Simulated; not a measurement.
## Mg3P2O8: a ladder of calculations

Cell of run 1: a computed structure from the Materials Project (it need not be an observed phase), atoms as given.

Space group P2_1/c (No. 14); a = 5.0798, b = 8.1909, c = 8.8338 Å, β = 121.00°.

| site | Wyckoff | site symmetry | x | y | z |
| --- | --- | --- | --- | --- | --- |
| Mg1 | 4e | 1 | 0.4880 | 0.8566 | 0.3912 |
| Mg5 | 2b | -1 | 0.5000 | 0.5000 | 0.5000 |
| P | 4e | 1 | 0.8368 | 0.8048 | 0.8007 |
| O11 | 4e | 1 | 0.6929 | 0.5753 | 0.1448 |
| O15 | 4e | 1 | 0.6827 | 0.8646 | 0.2388 |
| O19 | 4e | 1 | 0.1828 | 0.6991 | 0.3764 |
| O21 | 4e | 1 | 0.7604 | 0.8552 | 0.9410 |

One atom of each set is listed.

All runs are DFT with the program (plane waves and PAW, scalar-relativistic unless spin–orbit coupling is named, Γ-centred meshes, Fermi–Dirac smearing where given) in this cell.

Run 1: PBE, atoms as given; 420 eV, 5×3×3 k-points, smearing 0.02 eV.
Run 2: r2SCAN, atoms as given; 500 eV, 5×3×3 k-points, smearing 0.02 eV.
Run 3: LDA, atoms as given; 420 eV, 5×3×3 k-points, smearing 0.02 eV.

```csv
run,O11 V_zz (η),O15 V_zz (η),O19 V_zz (η),O21 V_zz (η)
1,8.51 (0.45),8.47 (0.30),8.73 (0.45),8.46 (0.19)
2,?,?,?,?
3,8.24 (0.47),8.22 (0.32),8.46 (0.47),8.21 (0.20)
```

V_zz in 10²¹ V/m²; 4 of the 7 sets of like atoms are followed.

Question: Estimate the row of run 2.

Answer: O11: 8.57 (0.43); O15: 8.63 (0.26); O19: 8.78 (0.44); O21: 8.56 (0.17). It lies nearest to run 1, from whose tensors on these sites it differs by 0.22 at most (largest principal value of the difference, on O15).

In runs 1, 3 the atoms aren't at the calculated equilibrium (largest force 0.68, 0.34 eV/Å). The cell isn't the equilibrium one in run 1 (calculated pressure 6 GPa), and the entry's cell may itself be off.

Timing: 3 timed runs behind this (inputs of 26 atoms) took 28 to 50 s of wall time each, on one thread of Intel Xeon 6975P-C (Granite Rapids). Launch command: `dft run input.yaml --threads 1 --pin off --max-ram 2560MiB --backend cpu --events-out ev --progress --plain --runs-dir out`. The hosts were shared, so the times are rough. The program was a development build.
